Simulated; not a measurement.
Crystal: LaGe3Ir.

```xyz
5
Lattice="-2.2236 2.2236 5.0518 2.2236 -2.2236 5.0518 2.2236 2.2236 -5.0518" Properties=species:S:1:pos:R:3 pbc="T T T"
Ir    0.0000    0.0000    2.4124
La    0.0000    0.0000    5.8452
Ge    0.0000    0.0000    0.0049
Ge    0.0000    2.2236    3.4618
Ge    2.2236    0.0000    3.4618
```

The cell is a database's computed one.

```yaml
Program: an electronic-structure code
Task: relaxation of cell and atoms
Functional: PBEsol
Dispersion: D3(BJ)
Potentials_or_basis: built-in PAW
Cutoff: "420 eV (not typed: the program's choice for these potentials)"
k_mesh: 8 × 8 × 8
Occupations: fermi-dirac, width 0.05 eV
Spin: no spin polarisation
```

At the start: volume 19.98 Å³/atom.

Q: How do energy, volume and symmetry change on relaxing?

A: It ends after 6 steps and the volume is 18.92 Å³/atom (-5.3 %); space group I4mm (No. 107, to 0.05 Å).

Step by step:
| step | energy change (eV) | largest force (eV/Å) | volume (Å³) |
| --- | --- | --- | --- |
| 1 | 0.0000 | 0.0487 | 99.91 |
| 2 | -0.0646 | 0.1111 | 91.56 |
| 3 | -0.1061 | 0.0283 | 94.91 |
| 4 | -0.1066 | 0.0101 | 94.63 |
| 5 | -0.1066 | 0.0018 | 94.60 |
| 6 | -0.1055 | 0.0018 | 94.60 |

Final structure:
```
Ir La Ge
1.0
    -2.18105    2.18105    4.97147
     2.18105   -2.18105    4.97147
     2.18105    2.18105   -4.97147
Ir La Ge
1 1 3
Direct
  0.23692 0.23692 0.00000
  0.58027 0.58027 0.00000
  0.99829 0.99829 0.00000
  0.84378 0.34378 0.50000
  0.34378 0.84378 0.50000
```

Caveat: the plane-wave basis is chosen anew once the cell has moved, so the energies of steps on either side of that aren't comparable; pairwise dispersion overbinds metals, which lowers pressure and volume; the PAW data sets come from PBE, with cores solved anew for the run's functional, which leaves a small shift of forces and pressure.

A run of the PBEsol+D3(BJ) cell relaxation behind this (5 atoms in its input) needed 2.5 min on one thread of Intel Xeon at 2.3 GHz, with a peak memory of 0.57 GiB. Launch command: `dft run input.yaml --threads 1 --pin off --max-ram 3584MiB --backend cpu --events-out ev --progress --plain --runs-dir out`. The host was shared with other jobs. The program was a development build.
